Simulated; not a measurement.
# Si3N4 with arsenic replacing Si: gradients before and after relaxing the atoms

Start: a supercell of Si3N4 (space group P6_3/m) built from an entry of the Crystallography Open Database (COD; perhaps a calculated or model structure), with all atoms left at the host's positions.

```cif
data_Si17AsN24
_symmetry_space_group_name_H-M 'Pm'
_symmetry_Int_Tables_number 6
_cell_length_a 7.6044
_cell_length_b 8.7189
_cell_length_c 7.6044
_cell_angle_alpha 90.000
_cell_angle_beta 120.000
_cell_angle_gamma 90.000
loop_
_atom_site_label
_atom_site_type_symbol
_atom_site_symmetry_multiplicity
_atom_site_Wyckoff_symbol
_atom_site_fract_x
_atom_site_fract_y
_atom_site_fract_z
As As 1 b 0.4061 0.5000 0.2315
Si2 Si 2 c 0.4061 0.1667 0.2315
Si4 Si 2 c 0.1746 0.3333 0.4061
Si5 Si 1 a 0.1746 0.0000 0.4061
Si7 Si 1 b 0.7685 0.5000 0.1746
Si8 Si 2 c 0.7685 0.1667 0.1746
Si10 Si 2 c 0.5939 0.3333 0.7685
Si11 Si 1 a 0.5939 0.0000 0.7685
Si13 Si 1 b 0.8254 0.5000 0.5939
Si14 Si 2 c 0.8254 0.1667 0.5939
Si16 Si 2 c 0.2315 0.3333 0.8254
Si17 Si 1 a 0.2315 0.0000 0.8254
N19 N 1 b 0.2997 0.5000 0.9695
N20 N 2 c 0.2997 0.1667 0.9695
N22 N 2 c 0.3302 0.3333 0.2997
N23 N 1 a 0.3302 0.0000 0.2997
N25 N 1 b 0.0305 0.5000 0.3302
N26 N 2 c 0.0305 0.1667 0.3302
N28 N 2 c 0.7003 0.3333 0.0305
N29 N 1 a 0.7003 0.0000 0.0305
N31 N 1 b 0.6698 0.5000 0.7003
N32 N 2 c 0.6698 0.1667 0.7003
N34 N 2 c 0.9695 0.3333 0.6698
N35 N 1 a 0.9695 0.0000 0.6698
N37 N 1 b 0.6667 0.5000 0.3333
N38 N 2 c 0.6667 0.1667 0.3333
N40 N 2 c 0.3333 0.3333 0.6667
N41 N 1 a 0.3333 0.0000 0.6667
```

One atom of each set is listed; the run and its k-mesh use a cell of 42 atoms with edges of 7.60, 7.60, 8.72 Å.

All values are calculated (DFT, PBE, plane waves and PAW, scalar-relativistic, collinear spin, 420 eV cutoff, Γ-centred 3×3×2 k-points, Fermi–Dirac smearing 0.01 eV), not measured. Start moments as typed (μB): 1 on each As, none on the rest.

The largest force at the start is 3.5 eV/Å. Relaxing the ions at fixed cell moves them by 0.232 Å at most (atom 24, N) and 0.074 Å rms.

| site | moved (Å) | first shell before | first shell after | V_zz before (10²¹ V/m²) | η before |
| --- | --- | --- | --- | --- | --- |
| As | 0.135 | 4 N at 1.73–1.74 Å | 4 N at 1.87–1.91 Å | -2.77 | 0.77 |
| Si2 | 0.064 | 4 N at 1.73–1.74 Å | 4 N at 1.67–1.73 Å | -1.35 | 0.52 |
| Si4 | 0.069 | 4 N at 1.73–1.74 Å | 4 N at 1.71–1.74 Å | 1.40 | 0.14 |
| Si7 | 0.075 | 4 N at 1.73–1.74 Å | 4 N at 1.72–1.73 Å | 0.50 | 0.59 |
| Si10 | 0.024 | 4 N at 1.73–1.74 Å | 4 N at 1.73–1.75 Å | 1.02 | 0.42 |
| Si13 | 0.063 | 4 N at 1.73–1.74 Å | 4 N at 1.72–1.74 Å | -0.48 | 0.83 |
| Si16 | 0.032 | 4 N at 1.73–1.74 Å | 4 N at 1.72–1.73 Å | -1.32 | 0.88 |
| N19 | 0.039 | 2 Si at 1.74 Å, 1 As at 1.74 Å | 2 Si at 1.73 Å, 1 As at 1.87 Å | -6.33 | 0.54 |
| N22 | 0.232 | 2 Si at 1.74 Å, 1 As at 1.74 Å | 2 Si at 1.67–1.71 Å, 1 As at 1.91 Å | -6.14 | 0.62 |
| N23 | 0.071 | 3 Si at 1.74 Å | 3 Si at 1.70–1.73 Å | -5.01 | 0.12 |
| N37 | 0.141 | 1 As at 1.73 Å, 2 Si at 1.73 Å | 2 Si at 1.72 Å, 1 As at 1.87 Å | -6.35 | 0.60 |

(1) How do the gradients change?

## Answers

(1) 

| site | V_zz after | η after | change of V_zz |
| --- | --- | --- | --- |
| As | 2.79 | 0.88 | – |
| Si2 | -1.57 | 0.74 | -0.22 |
| Si4 | 1.06 | 0.87 | -0.34 |
| Si7 | 0.62 | 0.08 | +0.12 |
| Si10 | 0.99 | 0.78 | -0.03 |
| Si13 | 1.19 | 0.40 | – |
| Si16 | 1.24 | 0.46 | – |
| N19 | -6.48 | 0.53 | -0.15 |
| N22 | -5.30 | 0.65 | +0.84 |
| N23 | -4.33 | 0.40 | +0.68 |
| N37 | -5.98 | 0.65 | +0.37 |

The largest change of V_zz along a kept axis is on N22, from -6.14 to -5.30. The whole tensor moves most on As, by 2.38 along its most changed direction. In per cent, |V_zz| changes by -14 to +2 on N (all sites that start above 2, bar those whose gradient vanishes or changes sign or whose main axis turns by over 40°). Where |V_zz| stays above 0.1 and the axes keep their order, η moves most on Si7, from 0.59 to 0.08. On N23, Si4 V_xx and V_yy change places (or their axes turn by over 50°), so the two values of η hide a larger change. On As, Si16, Si13 the largest principal value lies along another axis in the second run, so the two V_zz can't be compared directly. The table leaves out 17 of the 28 sites, with |V_zz| up to 5.06; their tensors move by 1.01 at most along any direction. The statements above cover all sites. The host's own positions weren't relaxed first, so part of the change far from the defect can be the host's relaxation.

The defect repeats with the cell of 42 atoms, so it feels its images: sites between two images don't show the values beside a lone defect, and zeros or small values of η there can come from the images' arrangement. N and Si carry a gradient in the pure host already, so the values there aren't the defect's effect alone. The defect cell has no gap above 0.1 eV on its mesh, so the values can hang on the smearing and the k-mesh. The cell keeps the host's lattice, where the PBE pressure is 10 GPa. The start moments die out, and the run ends without spin.
Before: The neighbours have not yet relaxed around the defect (largest force 3.5 eV/Å), so the values at and beside it are those of a strained start, not of the defect in a real crystal.
After: The relaxation keeps the site symmetry m of the start, so the impurity can move only within its mirror plane; a distortion that would localise the partly filled state isn't explored.

Time and hardware: of two timed runs behind this (inputs of 42 atoms), the shorter took 87 s of wall time and the longer 4.7 min, on 4 threads of Arm Neoverse V2. Launch command: `dft run input.yaml --threads 4 --pin off --max-ram 8192MiB --backend cpu --events-out ev --progress --plain --runs-dir out`. The machines were shared with other jobs. The program was a development build.
